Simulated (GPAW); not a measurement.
# LuN (Fm-3m) in GPAW: reference runs

Aim: a first look at LuN with PBE, on the cell as given and on a disturbed one.

Program: GPAW 26.7.0. These are calculated values, not measurements. Logs are shortened: lines on timing, memory, paths and dates and some standing lists are left out, and cuts for length are marked. The log counts tension as positive stress, the text compression.

### 1 The crystal as given

Symmetry: Fm-3m, No. 225, cubic system. Conventional cell: a = 4.766 Å, b = 4.766 Å, c = 4.766 Å, α = 90.00°, β = 90.00°, γ = 90.00°. Around Lu (site symmetry m-3m) lie 6 N at 2.38 Å. N (site symmetry m-3m) has 6 Lu at 2.38 Å as nearest neighbours.

### 2 Single point, PBE

File run.py:

```python
from ase import Atoms
from ase.dft.bandgap import bandgap
from ase.io import write
from ase.units import Bohr, GPa
from gpaw import GPAW, PW
from gpaw.elf import elf_from_dft_calculation

atoms = Atoms(['Lu', 'N'],
              cell=[[0.0, 2.383, 2.383],
                    [2.383, 0.0, 2.383],
                    [2.383, 2.383, 0.0]],
              scaled_positions=[[0.0, 0.0, 0.0],
                                [0.5, 0.5, 0.5]],
              pbc=True)

calc = GPAW(mode=PW(800),
            xc='PBE',
            kpts={'size': (10, 10, 10), 'gamma': True},
            occupations={'name': 'fermi-dirac', 'width': 0.05},
            nbands=29,
            convergence={'density': 1e-05, 'energy': 1e-05},
            maxiter=150,
            txt='gpaw.txt')
atoms.calc = calc
energy = atoms.get_potential_energy()
forces = atoms.get_forces()
stress = atoms.get_stress()
calc.write('gs.gpw')
write('result.traj', atoms)
print(f'Energy: {energy:.6f} eV')
print('Forces (eV/A):')
print(forces.round(4))
print('Stress (GPa):', (stress / GPa).round(3))
print('Fermi level:', round(calc.get_fermi_level(), 4), 'eV')
print(f'Gap: {bandgap(calc)[0]:.4f} eV, direct: {bandgap(calc, direct=True)[0]:.4f} eV')

# fields on the real-space grid
write('density.cube', atoms, data=calc.get_pseudo_density() * Bohr**3)
write('potential.cube', atoms, data=calc.get_electrostatic_potential())
write('elf.cube', atoms, data=elf_from_dft_calculation(calc).data)
```

Potentials or basis: GPAW PAW data sets (gpaw-data 1.2.1), pw.

Run with:

```
$ OMP_NUM_THREADS=1 python run.py
```

gpaw.txt:

```text
__  _  _
 | _ |_)|_||  |
 |__||  | ||/\| - 26.7.0

Input parameters:
  mode=PW(ecut=800.0),
  convergence={'density': 1e-05, 'energy': 1e-05},
  kpts=MonkhorstPack(size=(10, 10, 10), gamma=True),
  maxiter=150,
  nbands=29,
  occupations=Occupations(name='fermi-dirac', width=0.05),
  xc=XC(name='PBE')

Diagonalizing LCAO Hamiltonian
Converting LCAO to pw mode

               N

       Lu

Atoms  # Å, Bohr magnetons
|   | symbol |        x |        y |        z |    initial magnetic moments |
|---|--------|----------|----------|----------|-----------------------------|
| 0 |     Lu | 0.000000 | 0.000000 | 0.000000 | ( 0.0000,  0.0000,  0.0000) |
| 1 |      N | 2.383000 | 2.383000 | 2.383000 | ( 0.0000,  0.0000,  0.0000) |

Unit cell  # Å
| periodic |        x |        y |        z |  lengths |    angles |
|----------|----------|----------|----------|----------|-----------|
|      yes | 0.000000 | 2.383000 | 2.383000 | 3.370071 | 60.000000 |
|      yes | 2.383000 | 0.000000 | 2.383000 | 3.370071 | 60.000000 |
|      yes | 2.383000 | 2.383000 | 0.000000 | 3.370071 | 60.000000 |

Number of symmetries: 48
Symmetry operations  # r_c * U_cc + t_c -> r_c
|    | kind |            matrix            |
|----|------|------------------------------|
|  0 |  σ   |  1, 0, 0,  1, 0,-1,  1,-1, 0 |
|  1 |  C2  |  1, 0, 0,  1,-1, 0,  1, 0,-1 |
|  2 |  E   |  1, 0, 0,  0, 1, 0,  0, 0, 1 |
|  3 |  σ   |  1, 0, 0,  0, 0, 1,  0, 1, 0 |
|  4 |  C4  |  1, 0,-1,  1, 0, 0,  1,-1, 0 |
|  5 |  S6  |  1, 0,-1,  1,-1, 0,  1, 0, 0 |
|  6 |  σ   |  1, 0,-1,  0, 1,-1,  0, 0,-1 |
|  7 |  C3  |  1, 0,-1,  0, 0,-1,  0, 1,-1 |
|  8 |  S6  |  1,-1, 0,  1, 0, 0,  1, 0,-1 |
|  9 |  C4  |  1,-1, 0,  1, 0,-1,  1, 0, 0 |
| 10 |  C3  |  1,-1, 0,  0,-1, 1,  0,-1, 0 |
| 11 |  σ   |  1,-1, 0,  0,-1, 0,  0,-1, 1 |
| 12 |  σ   |  0, 1, 0,  1, 0, 0,  0, 0, 1 |
| 13 |  C4  |  0, 1, 0,  0, 1,-1, -1, 1, 0 |
| 14 |  C3  |  0, 1, 0,  0, 0, 1,  1, 0, 0 |
| 15 |  S6  |  0, 1, 0, -1, 1, 0,  0, 1,-1 |
| 16 |  C2  |  0, 1,-1,  1, 0,-1,  0, 0,-1 |
| 17 |  σ   |  0, 1,-1,  0, 1, 0, -1, 1, 0 |
| 18 |  S4  |  0, 1,-1,  0, 0,-1,  1, 0,-1 |
| 19 |  C4  |  0, 1,-1, -1, 1, 0,  0, 1, 0 |
| 20 |  C3  |  0, 0, 1,  1, 0, 0,  0, 1, 0 |
| 21 |  σ   |  0, 0, 1,  0, 1, 0,  1, 0, 0 |
| 22 |  S6  |  0, 0, 1,  0,-1, 1, -1, 0, 1 |
| 23 |  C4  |  0, 0, 1, -1, 0, 1,  0,-1, 1 |
| 24 |  S4  |  0, 0,-1,  1, 0,-1,  0, 1,-1 |
| 25 |  C3  |  0, 0,-1,  0, 1,-1,  1, 0,-1 |
| 26 |  C2  |  0, 0,-1,  0,-1, 0, -1, 0, 0 |
| 27 |  S6  |  0, 0,-1, -1, 0, 0,  0,-1, 0 |
| 28 |  S4  |  0,-1, 1,  1,-1, 0,  0,-1, 0 |
| 29 |  C4  |  0,-1, 1,  0, 0, 1, -1, 0, 1 |
| 30 |  C2  |  0,-1, 1,  0,-1, 0,  1,-1, 0 |
| 31 |  σ   |  0,-1, 1, -1, 0, 1,  0, 0, 1 |
| 32 |  C3  |  0,-1, 0,  1,-1, 0,  0,-1, 1 |
| 33 |  S6  |  0,-1, 0,  0, 0,-1, -1, 0, 0 |
| 34 |  S4  |  0,-1, 0,  0,-1, 1,  1,-1, 0 |
| 35 |  C2  |  0,-1, 0, -1, 0, 0,  0, 0,-1 |
| 36 |  C2  | -1, 1, 0,  0, 1, 0,  0, 1,-1 |
| 37 |  S6  | -1, 1, 0,  0, 1,-1,  0, 1, 0 |
| 38 |  S4  | -1, 1, 0, -1, 0, 1, -1, 0, 0 |
| 39 |  C3  | -1, 1, 0, -1, 0, 0, -1, 0, 1 |
| 40 |  S6  | -1, 0, 1,  0, 0, 1,  0,-1, 1 |
| 41 |  C2  | -1, 0, 1,  0,-1, 1,  0, 0, 1 |
| 42 |  C3  | -1, 0, 1, -1, 1, 0, -1, 0, 0 |
| 43 |  S4  | -1, 0, 1, -1, 0, 0, -1, 1, 0 |
| 44 |  C2  | -1, 0, 0,  0, 0,-1,  0,-1, 0 |
| 45 |  i   | -1, 0, 0,  0,-1, 0,  0, 0,-1 |
| 46 |  σ   | -1, 0, 0, -1, 1, 0, -1, 0, 1 |
| 47 |  C2  | -1, 0, 0, -1, 0, 1, -1, 1, 0 |

BZ-sampling:
  Number of BZ points: 1000
  Number of IBZ points: 47

  Monkhorst-Pack size: [10, 10, 10]
  Monkhorst-Pack shift: [0.05, 0.05, 0.05]

K-points  # in reciprocal-cell coordinates
|     |                                coordinates |     weight |
|-----|--------------------------------------------|------------|
|   0 | (  0.00000000,   0.00000000,   0.00000000) | 0.00100000 |
|   1 | (  0.10000000,   0.10000000,   0.00000000) | 0.00600000 |
|   2 | (  0.10000000,   0.10000000,   0.10000000) | 0.00800000 |
|   3 | (  0.20000000,   0.10000000,   0.10000000) | 0.01200000 |
|   4 | (  0.20000000,   0.20000000,   0.00000000) | 0.00600000 |
|   5 | (  0.20000000,   0.20000000,   0.10000000) | 0.02400000 |
|   6 | (  0.20000000,   0.20000000,   0.20000000) | 0.00800000 |
|   7 | (  0.30000000,   0.20000000,   0.10000000) | 0.02400000 |
|   8 | (  0.30000000,   0.20000000,   0.20000000) | 0.02400000 |
|   9 | (  0.30000000,   0.30000000,   0.00000000) | 0.00600000 |
| ... |                                            |            |
|  46 | (  0.50000000,   0.50000000,   0.50000000) | 0.00400000 |

Plane wave coefficients: 1411
Cutoff: 800.0 eV

Spin-components: 1 (collinear spins)
Bands:           29
Projectors:      13
Spin-degeneracy: 2
Datatype:        complex128

Density:
  Valence electrons: 30.0
  Components: 1
  Grid points: [24 24 24]
  Charge: 0.0  # |e|

Potential:
  Grid points: [24 24 24]

species:
  Lu:
    name:    Lutetium
    Z:       71.0
    valence: 25
    core:    46
    charge:  0.0  # [|e|]
    compensation charges:
      type: gauss
      rc: 0.35  # [Å]
      lmax: 2
    cutoffs:
      filter: 1.17  # [Å]
      core: 1.59  # [Å]
    projectors
    | kind |    occ | energy [eV] | rcut [Å] |
    |------|--------|-------------|----------|
    |   5s |  2.000 |     -61.058 |    1.164 |
    |   6s |  2.000 |      -4.659 |    1.164 |
    |   5p |  6.000 |     -31.661 |    1.164 |
    |   6p |  0.000 |      -1.345 |    1.164 |
    |   5d |  1.000 |      -1.749 |    1.164 |
    |   4f | 14.000 |      -9.614 |    1.164 |
    |    d |        |      25.463 |    1.164 |
    |    f |        |      17.597 |    1.164 |

    Using partial waves for Lu as LCAO basis

  N:
    name:    Nitrogen
    Z:       7.0
    valence: 5
    core:    2
    charge:  0.0  # [|e|]
    compensation charges:
      type: gauss
      rc: 0.18  # [Å]
      lmax: 2
    cutoffs:
      filter: 1.11  # [Å]
      core: 0.96  # [Å]
    projectors
    | kind |    occ | energy [eV] | rcut [Å] |
    |------|--------|-------------|----------|
    |   2s |  2.000 |     -18.583 |    0.603 |
    |   2p |  3.000 |      -7.089 |    0.529 |
    |    s |        |       8.629 |    0.603 |
    |    p |        |      20.123 |    0.529 |
    |    d |        |       0.000 |    0.577 |

    Using partial waves for N as LCAO basis

Reference energy: -397768.956652  # eV

eigensolver:
  PPCG
  Converge bands: occupied
  niter=2

density mixing:
  MSR1-Mixer
  Pratt-step length: 0.05
  Maximum mixing coefficient: 0.75
  Old densities: 10
  SVD Regularization: 0.005
  Good broyden scale: 1.0
  Trust region scale: 1.0
  Backstep threshold: 4.0
  History deletion threshold: 6.0
  Fourier metric: weight=20.0, sigma=0.015

occupation numbers:
  Fermi-Dirac:
    width: 0.0500  # eV

poisson solver:
  ecut: 6400.0  # eV

xc functional:
[... 9 lines left out ...]
|iter     | |      energy | eigst |  dens |
|---------|-|-------------|-------|-------|
|iter:   1| |  -18.157913 | -0.75 |       |
|iter:   2| |  -17.448237 | -2.79 | -1.09 |
|iter:   3| |  -15.993231 | -1.83 | -1.16 |
|iter:   4| |  -15.988546 | -3.57 | -1.76 |
|iter:   5| |  -15.992169 | -3.43 | -1.95 |
|iter:   6| |  -15.991935 | -4.95 | -3.11 |
|iter:   7| |  -15.991939c| -5.56 | -3.26 |
|iter:   8| |  -15.991946c| -6.71 | -3.72 |
|iter:   9| |  -15.991945c| -7.52c| -4.60 |
|iter:  10| |  -15.991945c| -8.54c| -5.06c|

Converged in 10 steps
Energy contributions relative to reference atoms: (reference = -397768.956652)

Energy contributions:
  Kinetic:           8.997806
  Coulomb:          -9.161186
  Zero:             -0.087855
  External:          0.000000
  Xc:              -15.740443
  Entropy:          -0.000533
  Spinorbit:         0.000000
  ----------------------------
  Free energy:     -15.992212
  Extrapolated:    -15.991945

dipole moment: (-21.827700, -21.827700, -21.827700)  # |e|*Ang

Fermi level: 10.478
Eigenvalues  # (at kpt = [0.000, 0.000, 0.000])
| band index |      eig [eV] | occ [0-2] |
|------------|---------------|-----------|
|          0 |       -44.174 |     2.000 |
|        ... |               |           |
|          4 |        -3.514 |     2.000 |
|          5 |         6.917 |     2.000 |
|          6 |         6.917 |     2.000 |
|          7 |         6.917 |     2.000 |
|          8 |         7.103 |     2.000 |
|          9 |         7.276 |     2.000 |
[... 8 lines left out ...]
|         18 |        13.823 |     0.000 |
|         19 |        15.964 |     0.000 |
|        ... |               |           |
|         28 |        39.286 |     0.000 |

No gap
No difference between direct/indirect transitions

Forces  # eV/Ang
|        x |        y |       z |
|----------|----------|---------|
| -0.00000 | -0.00000 | 0.00000 |  # Lu   0
|  0.00000 |  0.00000 | 0.00000 |  # N    1

Stress tensor  # eV/Ang^3
|        x |        y |        z |
|----------|----------|----------|
| 0.003423 | 0.000000 | 0.000000 |
| 0.000000 | 0.003423 | 0.000000 |
| 0.000000 | 0.000000 | 0.003423 |

# Writing to gs.gpw (mode='')
```

It took 40 s on 1 thread of Arm Neoverse V2, shared host; peak memory 0.21 GiB.

Results:

```
Free energy            : -15.9922 eV
Pressure               : -0.5 GPa
Band gap on the k mesh : none (metal or under the smearing width)
```

Caveat: one-centre terms of the f shell are cut off. Spin-orbit coupling is left out, which matters for the levels of Lu.

### 3 Single point, PBE (atoms moved at random, drawn with an rms of 0.05 Å)

Changes to run.py since step 2:

```diff
@@ -3,5 +3,4 @@
 from ase.io import write
-from ase.units import Bohr, GPa
+from ase.units import GPa
 from gpaw import GPAW, PW
-from gpaw.elf import elf_from_dft_calculation
 
@@ -11,4 +10,4 @@
                     [2.383, 2.383, 0.0]],
-              scaled_positions=[[0.0, 0.0, 0.0],
-                                [0.5, 0.5, 0.5]],
+              scaled_positions=[[-0.011315, -0.007166, 0.006581],
+                                [0.50638, 0.509358, 0.486421]],
               pbc=True)
@@ -35,6 +34 @@
 print(f'Gap: {bandgap(calc)[0]:.4f} eV, direct: {bandgap(calc, direct=True)[0]:.4f} eV')
-
-# fields on the real-space grid
-write('density.cube', atoms, data=calc.get_pseudo_density() * Bohr**3)
-write('potential.cube', atoms, data=calc.get_electrostatic_potential())
-write('elf.cube', atoms, data=elf_from_dft_calculation(calc).data)
```

Potentials or basis: GPAW PAW data sets (gpaw-data 1.2.1), pw.

Run with:

```
$ OMP_NUM_THREADS=1 python run.py
```

gpaw.txt:

```text
__  _  _
 | _ |_)|_||  |
 |__||  | ||/\| - 26.7.0

Input parameters:
  mode=PW(ecut=800.0),
  convergence={'density': 1e-05, 'energy': 1e-05},
  kpts=MonkhorstPack(size=(10, 10, 10), gamma=True),
  maxiter=150,
  nbands=29,
  occupations=Occupations(name='fermi-dirac', width=0.05),
  xc=XC(name='PBE')

Diagonalizing LCAO Hamiltonian
Converting LCAO to pw mode

               N

       Lu

Atoms  # Å, Bohr magnetons
|   | symbol |         x |         y |         z |    initial magnetic moments |
|---|--------|-----------|-----------|-----------|-----------------------------|
| 0 |     Lu | -0.001394 | -0.011281 | -0.044040 | ( 0.0000,  0.0000,  0.0000) |
| 1 |      N |  2.372941 |  2.365845 |  2.420504 | ( 0.0000,  0.0000,  0.0000) |

Unit cell  # Å
| periodic |        x |        y |        z |  lengths |    angles |
|----------|----------|----------|----------|----------|-----------|
|      yes | 0.000000 | 2.383000 | 2.383000 | 3.370071 | 60.000000 |
|      yes | 2.383000 | 0.000000 | 2.383000 | 3.370071 | 60.000000 |
|      yes | 2.383000 | 2.383000 | 0.000000 | 3.370071 | 60.000000 |

Number of symmetries: 1
Symmetry operations  # r_c * U_cc + t_c -> r_c
|   | kind |            matrix            |
|---|------|------------------------------|
| 0 |  E   |  1, 0, 0,  0, 1, 0,  0, 0, 1 |

BZ-sampling:
  Number of BZ points: 1000
  Number of IBZ points: 504

  Monkhorst-Pack size: [10, 10, 10]
  Monkhorst-Pack shift: [0.05, 0.05, 0.05]

K-points  # in reciprocal-cell coordinates
|     |                                coordinates |     weight |
|-----|--------------------------------------------|------------|
|   0 | (  0.00000000,   0.00000000,   0.00000000) | 0.00100000 |
|   1 | (  0.00000000,   0.00000000,   0.10000000) | 0.00200000 |
|   2 | (  0.00000000,   0.00000000,   0.20000000) | 0.00200000 |
|   3 | (  0.00000000,   0.00000000,   0.30000000) | 0.00200000 |
|   4 | (  0.00000000,   0.00000000,   0.40000000) | 0.00200000 |
|   5 | (  0.00000000,   0.00000000,   0.50000000) | 0.00100000 |
|   6 | (  0.00000000,   0.10000000,  -0.40000000) | 0.00200000 |
|   7 | (  0.00000000,   0.10000000,  -0.30000000) | 0.00200000 |
|   8 | (  0.00000000,   0.10000000,  -0.20000000) | 0.00200000 |
|   9 | (  0.00000000,   0.10000000,  -0.10000000) | 0.00200000 |
| ... |                                            |            |
| 503 | (  0.50000000,   0.50000000,   0.50000000) | 0.00100000 |

Plane wave coefficients: 1411
Cutoff: 800.0 eV

Spin-components: 1 (collinear spins)
Bands:           29
Projectors:      13
Spin-degeneracy: 2
Datatype:        complex128

Density:
  Valence electrons: 30.0
  Components: 1
  Grid points: [24 24 24]
  Charge: 0.0  # |e|

Potential:
  Grid points: [24 24 24]

species:
  Lu:
    name:    Lutetium
    Z:       71.0
    valence: 25
    core:    46
    charge:  0.0  # [|e|]
    compensation charges:
      type: gauss
      rc: 0.35  # [Å]
      lmax: 2
    cutoffs:
      filter: 1.17  # [Å]
      core: 1.59  # [Å]
    projectors
    | kind |    occ | energy [eV] | rcut [Å] |
    |------|--------|-------------|----------|
    |   5s |  2.000 |     -61.058 |    1.164 |
    |   6s |  2.000 |      -4.659 |    1.164 |
    |   5p |  6.000 |     -31.661 |    1.164 |
    |   6p |  0.000 |      -1.345 |    1.164 |
    |   5d |  1.000 |      -1.749 |    1.164 |
    |   4f | 14.000 |      -9.614 |    1.164 |
    |    d |        |      25.463 |    1.164 |
    |    f |        |      17.597 |    1.164 |

    Using partial waves for Lu as LCAO basis

  N:
    name:    Nitrogen
    Z:       7.0
    valence: 5
    core:    2
    charge:  0.0  # [|e|]
    compensation charges:
      type: gauss
      rc: 0.18  # [Å]
      lmax: 2
    cutoffs:
      filter: 1.11  # [Å]
      core: 0.96  # [Å]
    projectors
    | kind |    occ | energy [eV] | rcut [Å] |
    |------|--------|-------------|----------|
    |   2s |  2.000 |     -18.583 |    0.603 |
    |   2p |  3.000 |      -7.089 |    0.529 |
    |    s |        |       8.629 |    0.603 |
    |    p |        |      20.123 |    0.529 |
    |    d |        |       0.000 |    0.577 |

    Using partial waves for N as LCAO basis

Reference energy: -397768.956652  # eV

eigensolver:
  PPCG
  Converge bands: occupied
  niter=2

density mixing:
  MSR1-Mixer
  Pratt-step length: 0.05
  Maximum mixing coefficient: 0.75
  Old densities: 10
  SVD Regularization: 0.005
  Good broyden scale: 1.0
  Trust region scale: 1.0
  Backstep threshold: 4.0
  History deletion threshold: 6.0
  Fourier metric: weight=20.0, sigma=0.015

occupation numbers:
  Fermi-Dirac:
    width: 0.0500  # eV

poisson solver:
  ecut: 6400.0  # eV

xc functional:
[... 9 lines left out ...]
|iter     | |      energy | eigst |  dens |
|---------|-|-------------|-------|-------|
|iter:   1| |  -18.154743 | -0.74 |       |
|iter:   2| |  -17.443529 | -2.78 | -1.09 |
|iter:   3| |  -15.985052 | -1.82 | -1.16 |
|iter:   4| |  -15.980567 | -3.58 | -1.76 |
|iter:   5| |  -15.984200 | -3.42 | -1.95 |
|iter:   6| |  -15.984008 | -4.99 | -3.13 |
|iter:   7| |  -15.984012c| -5.48 | -3.26 |
|iter:   8| |  -15.984017c| -6.76 | -3.79 |
|iter:   9| |  -15.984017c| -8.70c| -4.63 |
|iter:  10| |  -15.984017c| -8.37c| -5.22c|

Converged in 10 steps
Energy contributions relative to reference atoms: (reference = -397768.956652)

Energy contributions:
  Kinetic:           9.079468
  Coulomb:          -9.204140
  Zero:             -0.087083
  External:          0.000000
  Xc:              -15.772105
  Entropy:          -0.000314
  Spinorbit:         0.000000
  ----------------------------
  Free energy:     -15.984174
  Extrapolated:    -15.984017

dipole moment: (-0.019797, -0.176070, 21.114738)  # |e|*Ang

Fermi level: 10.508
Eigenvalues  # (at kpt = [0.000, 0.000, 0.000])
| band index |      eig [eV] | occ [0-2] |
|------------|---------------|-----------|
|          0 |       -44.169 |     2.000 |
|        ... |               |           |
|          7 |         6.919 |     2.000 |
|          8 |         7.107 |     2.000 |
|          9 |         7.280 |     2.000 |
|         10 |         7.280 |     2.000 |
|         11 |         7.280 |     2.000 |
|         12 |        10.456 |     1.473 |
[... 8 lines left out ...]
|         21 |        22.207 |     0.000 |
|         22 |        35.551 |     0.000 |
|        ... |               |           |
|         28 |        39.228 |     0.000 |

No gap
No difference between direct/indirect transitions

Forces  # eV/Ang
|        x |        y |        z |
|----------|----------|----------|
| -0.01925 | -0.01303 |  0.21528 |  # Lu   0
|  0.01921 |  0.01294 | -0.21500 |  # N    1

Stress tensor  # eV/Ang^3
|         x |         y |         z |
|-----------|-----------|-----------|
|  0.004603 |  0.000010 | -0.000113 |
|  0.000010 |  0.004666 | -0.000076 |
| -0.000113 | -0.000076 | -0.005407 |

# Writing to gs.gpw (mode='')
```

It took 6.3 min on 1 thread of Arm Neoverse V2, shared host; peak memory 0.68 GiB.

What came out:

| Property | Result |
| --- | --- |
| Free energy | -15.9842 eV |
| Pressure | -0.2 GPa |
| Largest force | 0.217 eV/Å |
| Band gap on the k mesh | none (metal or under the smearing width) |

Forces on the atoms (eV/Å):
```
Lu  -0.019 -0.013  0.215
N    0.019  0.013 -0.215
```

Levels at points of the mesh, in eV from the Fermi level:
| k point | band 13 | band 14 | band 15 | band 16 | band 17 | band 18 |
| --- | --- | --- | --- | --- | --- | --- |
| (0.00, 0.00, 0.00) | -0.05 | -0.05 | -0.04 | 3.21 | 3.29 | 3.29 |
| (0.00, 0.00, 0.50) | -3.22 | -2.75 | -2.74 | 5.91 | 6.55 | 6.91 |
| (0.00, 0.50, 0.00) | -3.22 | -2.74 | -2.73 | 5.92 | 6.51 | 6.90 |
| (0.00, 0.50, 0.50) | -2.44 | -0.93 | -0.67 | 0.22 | 7.47 | 7.50 |
| (0.50, 0.00, 0.00) | -3.22 | -2.75 | -2.73 | 5.91 | 6.52 | 6.90 |
| (0.50, 0.00, 0.50) | -2.44 | -0.93 | -0.67 | 0.22 | 7.47 | 7.50 |
| (0.50, 0.50, 0.00) | -2.42 | -0.67 | -0.66 | -0.07 | 7.47 | 7.51 |
| (0.50, 0.50, 0.50) | -3.22 | -2.74 | -2.73 | 5.92 | 6.49 | 6.90 |

Caveat: one-centre terms of the f shell are cut off. The run has no spin-orbit coupling, so splittings on Lu are missing.
